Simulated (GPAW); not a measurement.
CdSe (Cadmoselite):

```
CELL_PARAMETERS angstrom
4.30000 0.00000 0.00000
-2.15000 3.72391 0.00000
0.00000 0.00000 7.02000
ATOMIC_POSITIONS crystal
Cd 0.66667 0.33333 0.50000
Cd 0.33333 0.66667 0.00000
Se 0.66667 0.33333 0.88500
Se 0.33333 0.66667 0.38500
```

* Program: GPAW 26.7.0
* Task: relaxation of cell and atoms
* Functional: PBEsol
* Dispersion: D4
* Potentials or basis: PAW data sets generated in the run's folder for this functional
* Cutoff: 600 eV
* Basis: pw
* k mesh: 5 × 5 × 3
* Occupations: fermi-dirac, width 0.05 eV
* Spin: no spin polarisation

At the start: pressure -1.0 GPa; volume 28.10 Å³/atom.

How do energy, volume and symmetry change on relaxing?

Over 6 steps the energy falls by 6.8 meV/atom and the volume is 27.50 Å³/atom (-2.2 %); space group P6_3mc (No. 186, to 0.05 Å).

Step by step:
```tsv
step	energy change (eV)	largest force (eV/Å)	pressure (GPa)	volume (Å³)
1	0.0000	0.2692	-1.04	112.41
2	-0.0062	0.2373	-0.97	112.19
3	-0.0250	0.0847	-0.18	110.40
4	-0.0262	0.0033	-0.34	110.69
5	-0.0264	0.0070	-0.29	110.59
6	-0.0271	0.0035	0.01	109.99
```

Final structure:
```
CELL_PARAMETERS angstrom
4.27817 0.00000 0.00000
-2.13909 3.70500 0.00000
0.00000 0.00000 6.93926
ATOMIC_POSITIONS crystal
Cd 0.66667 0.33333 0.50408
Cd 0.33333 0.66667 0.00408
Se 0.66667 0.33333 0.88091
Se 0.33333 0.66667 0.38092
```

Caveat: the real-space grid changes only in steps as the cell moves.

Time and hardware: the PBEsol+D4 cell relaxation behind this (4 atoms in its input) took 2.3 min on one thread of Arm Neoverse V1. The host was shared with other jobs.
